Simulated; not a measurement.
Theory: DFT r2SCAN, scalar-relativistic, plane waves, PAW. All cells share a 500 eV cutoff and Γ-centred k meshes spaced at most 0.3 Å⁻¹ (0.19 for metals, 2π included).

These are static lattice energies at zero pressure. Only the structures computed here compete, so a lower one can exist. For metals, differences of a few meV/atom aren't resolved. No run is spin-polarised.

Task: Order these relaxed structures of CoGe by energy, lowest first, with the energy over the lowest of them.
A.

```xyz
8
Lattice="5.8033 -1.8571 0.0000 5.8033 1.8571 0.0000 -0.7832 0.0000 4.8109" Properties=species:S:1:pos:R:3 pbc="T T T"
Co    0.0000    0.0000    0.0000
Co   -0.3916    0.0000    2.4055
Co    8.8102    0.0000    3.2460
Co    2.0132    0.0000    1.5650
Ge    9.3307    0.0000    0.8770
Ge    1.4928    0.0000    3.9340
Ge    6.3797    0.0000    1.3462
Ge    4.4438    0.0000    3.4647
```

B.

```xyz
8
Lattice="4.5794 0.0000 0.0000 0.0000 4.5794 0.0000 0.0000 0.0000 4.5794" Properties=species:S:1:pos:R:3 pbc="T T T"
Co    0.6263    0.6263    0.6263
Co    1.6634    3.9531    2.9160
Co    2.9160    1.6634    3.9531
Co    3.9531    2.9160    1.6634
Ge    3.8455    3.8455    3.8455
Ge    3.0236    0.7339    1.5558
Ge    1.5558    3.0236    0.7339
Ge    0.7339    1.5558    3.0236
```

Result: A (0 meV/atom), B (27 meV/atom).

Cost: 4 of the runs behind this (r2SCAN cell relaxation) took 6.7 s to 12 min of wall time each, on 1 to 4 threads of various Arm Neoverse and Intel Xeon processors (where recorded). Launch command of the longest: `dft run input.yaml --threads 2 --pin off --max-ram 5120MiB --backend cpu --events-out ev --progress --plain --runs-dir out`. Some hosts were shared with other jobs. The program was a development build.
